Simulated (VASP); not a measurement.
# AlGaAs2: single point with PBEsol

Crystal: AlGaAs2.

```
CELL_PARAMETERS angstrom
4.01132 2.31594 -6.54588
0.00000 -4.63188 -6.54588
-4.01132 2.31594 -6.54588
ATOMIC_POSITIONS crystal
Al 0.00024 0.50024 0.50024
Al 0.50024 0.50024 0.00024
Al 0.50024 0.00024 0.50024
Al 0.00024 0.00024 0.00024
Ga 0.49987 0.99987 0.99987
Ga 0.99987 0.99987 0.49987
Ga 0.99987 0.49987 0.99987
Ga 0.49987 0.49987 0.49987
As 0.87516 0.37516 0.37516
As 0.37516 0.37516 0.87516
As 0.37516 0.87516 0.37516
As 0.87516 0.87516 0.87516
As 0.37473 0.87473 0.87473
As 0.87473 0.87473 0.37473
As 0.87473 0.37473 0.87473
As 0.37473 0.37473 0.37473
```

The cell comes from a database or a generator and needn't be the stable form of this composition.

The cell isn't the ideal one: the relaxed cell repeated 4 times, on the trajectory's mesh.

- Program: VASP 6.6.1
- Task: single point
- Functional: PBEsol
- Potentials or basis: VASP PAW PBE potentials, release 64 (Al, Ga_d, As)
- Cutoff: 520 eV
- k mesh: 3 × 3 × 3
- Occupations: gaussian, width 0.1 eV
- Spin: no spin polarisation
- Dipole correction: no
- Further INCAR settings: LREAL = Auto; ALGO = Fast; EDIFF = 1e-06; NBANDS = 66; ISYM = 0

```
Pressure               : 0.2 GPa
Largest force          : 0.037 eV/Å
Band gap on the k mesh : 0.81 eV
```

Forces in eV/Å, atoms in the order of the input:
```
Al   0.000  0.000 -0.010
Al   0.000  0.000 -0.010
Al   0.000  0.000 -0.010
Al   0.000  0.000 -0.010
Ga   0.000  0.000  0.007
Ga   0.000  0.000  0.008
Ga   0.000  0.000  0.007
Ga   0.000  0.000  0.007
As   0.000  0.000  0.037
As   0.000  0.000  0.037
As   0.000  0.000  0.037
As   0.000  0.000  0.037
As   0.000  0.000 -0.035
As   0.000  0.000 -0.035
As   0.000  0.000 -0.035
As   0.000  0.000 -0.035
```

Levels at points of the mesh, in eV from the valence-band top:
```
           k point  band 49  band 50  band 51  band 52  band 53  band 54  band 55  band 56
(0.00, 0.00, 0.00)    -0.99    -0.02     0.00     0.00     0.81     1.20     1.20     1.20
```

It took 14 min on 1 thread of Intel(R) Xeon(R) Platinum 8488C (Sapphire Rapids), with other jobs on the host, peak memory 0.6 GiB.

Caveat: the PAW data sets were made with another functional, which shifts forces and pressure a little.
